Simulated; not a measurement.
**Y: clamped-ion strain scan**

Method: DFT PBE, scalar-relativistic, plane waves, PAW. The runs took a 420 eV cutoff, a Γ-centred 15×15×8 mesh and Gaussian smearing (0.15 eV). No spin polarisation. Energies are free energies at this smearing, counted from the undisturbed cell; pressure is positive in compression.

Zero of the scan (as given, not relaxed at this level; it stands at -0.4 GPa):

```xyz
2
Lattice="3.6515 0.0000 0.0000 -1.8257 3.1623 0.0000 0.0000 0.0000 5.7474" Properties=species:S:1:pos:R:3 pbc="T T T"
Y     0.0000    2.1082    1.4368
Y     1.8257    1.0541    4.3106
```

The cell is strained by ε times the Voigt pattern (0, 0, 0, 0, 0, 1) (xx, yy, zz, yz, xz, xy; engineering shear) with fractional coordinates fixed. The cell is metallic on the mesh throughout.

Problem. Over the sampled range (-0.0400 to 0.0300), is the undisturbed cell the lowest point?

Solution. Yes, every other sampled point lies higher (or within rounding).

The scan:

```csv
ε,ΔE (meV/atom)
-0.0400,4.8
-0.0200,1.2
0.0000,0.0
0.0100,0.3
0.0300,2.7
```

Run times: 5 of the runs behind this (PBE single point; inputs of 2 atoms) needed 7.9 to 18 s of wall time each (median 18 s), on one thread of Arm Neoverse V1 (where recorded). Some hosts were shared, and the program was a development build.
